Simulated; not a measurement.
**CdSiP₂: short molecular dynamics at 200 K**

All numbers below come from an electronic-structure code, DFT PBE, scalar-relativistic, plane waves, PAW. Settings: plane waves to 420 eV, k-mesh 2×2×2 (shifted by 0.5, 0.5, 0.5 steps), Fermi–Dirac smearing 0.02 eV. The mesh is coarse. No spin polarisation.

16 atoms, starting at 1.00 times the perfect crystal's volume (space group I-42d, the cell as given, not relaxed at this level); Langevin thermostat and barostat at 200 K (friction 0.005 fs⁻¹), target pressure 0 GPa; 25 steps of 6 fs. The run is short and not equilibrated. The steps keep the starting cell's plane waves. The time step is on the long side.

First frame:

```yaml
crystal:
  lattice:
    - [2.84361, -2.84361, 5.24856]
    - [2.84361, -2.84361, -5.24856]
    - [5.68723, 5.68723, 0.00000]
  atoms:
    - { symbol: Cd, position: [0.00000, 0.50000, 0.25000] }
    - { symbol: Cd, position: [0.50000, 0.00000, 0.75000] }
    - { symbol: Cd, position: [0.00000, 0.00000, 0.00000] }
    - { symbol: Cd, position: [0.50000, 0.50000, 0.50000] }
    - { symbol: Si, position: [0.50000, 0.50000, 0.00000] }
    - { symbol: Si, position: [0.00000, 0.00000, 0.50000] }
    - { symbol: Si, position: [0.50000, 0.00000, 0.25000] }
    - { symbol: Si, position: [0.00000, 0.50000, 0.75000] }
    - { symbol: P, position: [0.60156, 0.35156, 0.22656] }
    - { symbol: P, position: [0.10156, 0.85156, 0.72656] }
    - { symbol: P, position: [0.60156, 0.85156, 0.02344] }
    - { symbol: P, position: [0.10156, 0.35156, 0.52344] }
    - { symbol: P, position: [0.14844, 0.89844, 0.27344] }
    - { symbol: P, position: [0.64844, 0.39844, 0.77344] }
    - { symbol: P, position: [0.64844, 0.89844, 0.47656] }
    - { symbol: P, position: [0.14844, 0.39844, 0.97656] }
```

```
Mean temperature over the second half                                                                                                                                                                                                                      : 157 K
Mean pressure over the second half (kinetic part included)                                                                                                                                                                                                 : -1.4 GPa
Mean potential energy above the perfect crystal (as given, at volume ratio 1; besides heat the difference comes from the crystal's own forces of up to 0.15 eV/Å and pressure of 1.7 GPa; its own run had another smearing, without effect beside its gap) : 21 meV/atom
Mean volume over the second half                                                                                                                                                                                                                           : 22.15 Å³/atom
Mean-square drift of Cd from first to last step (mean shift of all atoms removed)                                                                                                                                                                          : 0.03 Å²
Mean-square drift of P from first to last step (mean shift of all atoms removed)                                                                                                                                                                           : 0.02 Å²
Mean-square drift of Si from first to last step (mean shift of all atoms removed)                                                                                                                                                                          : 0.02 Å²
```

Pair distribution functions g(r), second half of the run, up to half the cell's height:

```csv
r (Å),Cd-P,P-Si
2.05,0.0,0.0
2.15,0.0,0.1
2.25,0.0,17.6
2.35,0.0,9.2
2.45,0.0,0.0
2.55,11.7,0.0
2.65,7.1,0.0
2.75,2.0,0.0
2.85,0.0,0.0
2.95,0.0,0.0
3.05,0.0,0.0
```

Along the run (potential energy from its first value; pressure with the kinetic part):

```
t (fs) T (K)  ΔE_pot (meV/atom) P (GPa)
   0.0    188                0.0      1.8
   6.0    187                1.7      1.8
  12.0    178                6.6      1.7
  18.0    139               12.0      1.7
  24.0    130               14.6      1.5
  30.0    119               14.8      1.3
  36.0    115               14.6      1.1
  42.0    118               14.9      0.9
  48.0    114               16.2      0.8
  54.0    106               18.1      0.6
  60.0    118               19.1      0.4
  66.0    129               18.7      0.2
  72.0    113               17.8     -0.1
  78.0    132               16.8     -0.3
  84.0    141               16.1     -0.5
  90.0    160               16.2     -0.7
  96.0    152               16.8     -1.0
 102.0    158               17.8     -1.2
 108.0    157               18.9     -1.4
 114.0    174               20.1     -1.6
 120.0    160               21.1     -1.8
 126.0    163               22.2     -1.9
 132.0    162               23.6     -2.0
 138.0    161               25.2     -2.0
 144.0    167               25.9     -2.0
 150.0    159               26.0     -1.9
```

Wall time of the runs with 16 atoms in the input: PBE single point, 3.5 s; PBE dynamics run, 77 s. They ran on 4 threads (processor not recorded). Launch command: `dft run input.yaml --threads 4 --pin off --max-ram 5120MiB --backend cpu --events-out ev --progress --plain --runs-dir out`. Each time covers all that its run computed. The program was a development build.
